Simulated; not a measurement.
Ca2CuCl2O2:

```xyz
7
Lattice="-1.9330 1.9330 7.4875 1.9330 -1.9330 7.4875 1.9330 1.9330 -7.4875" Properties=species:S:1:pos:R:3 pbc="T T T"
Cu    0.0000    0.0000    0.0000
Ca    0.0000    0.0000    9.0494
Ca    0.0000    0.0000    5.9256
Cl    0.0000    0.0000   12.2406
Cl    0.0000    0.0000    2.7344
O     1.9330    0.0000    0.0000
O     0.0000    1.9330    0.0000
```

* Program: an electronic-structure code
* Task: single point
* Functional: PBE
* Potentials or basis: built-in PAW
* Cutoff: 420 eV (not typed: the program's choice for these potentials)
* k mesh: 10 × 10 × 10
* Occupations: fermi-dirac, width 0.05 eV
* Spin: no spin polarisation

On this cell: pressure 2.0 GPa; largest force 0.085 eV/Å; band gap on the k mesh none (metal or under the smearing width).

The same run follows on a disturbed copy (atoms moved at random, drawn with an rms of 0.05 Å):

```xyz
7
Lattice="-1.9330 1.9330 7.4875 1.9330 -1.9330 7.4875 1.9330 1.9330 -7.4875" Properties=species:S:1:pos:R:3 pbc="T T T"
Cu   -0.0108    0.0208    0.0165
Ca    0.0307   -0.0019    8.9840
Ca   -0.0039    0.0202    5.9196
Cl    0.0385   -0.0118   12.2138
Cl    0.0177    0.0294    2.7289
O     1.8559   -0.0196    0.0363
O     0.0144    1.9515   -0.0270
```

Problem. What does the disturbed cell give?

Solution. The energy (extrapolated to zero smearing) moves by +12.0 meV/atom; pressure 2.6 GPa; largest force 1.401 eV/Å; band gap on the k mesh none (metal or under the smearing width).

Forces in eV/Å, atoms in the order of the input:
```
Cu  -0.842 -0.121 -0.096
Ca  -0.125  0.036  0.594
Ca  -0.015 -0.026 -0.336
Cl  -0.091  0.078  0.101
Cl  -0.011 -0.064  0.016
O    1.370  0.188 -0.221
O   -0.286 -0.091 -0.058
```

Stress tensor (GPa, compression positive):
```
 2.34 -0.01 -0.09
-0.01  2.04  0.04
-0.09  0.04  3.46
```

Caveats: an odd number of electrons without spin polarisation forces a metal; a magnetic or distorted state may lie lower; the run has no spin polarisation; semilocal functionals often make such compounds metallic where correlation or magnetic order opens a gap, which also shifts bond lengths.

Timing: of two timed runs behind this (PBE single point; inputs of 7 atoms), the shorter needed 21 s of wall time and the longer 86 s, on 4 threads of Intel Xeon Platinum 8259CL (Skylake/Cascade Lake). Launch command: `dft run input.yaml --threads 4 --pin off --max-ram 10240MiB --backend cpu --events-out ev --progress --plain --runs-dir out`. The hosts were shared, so the times are rough. The program was a development build.
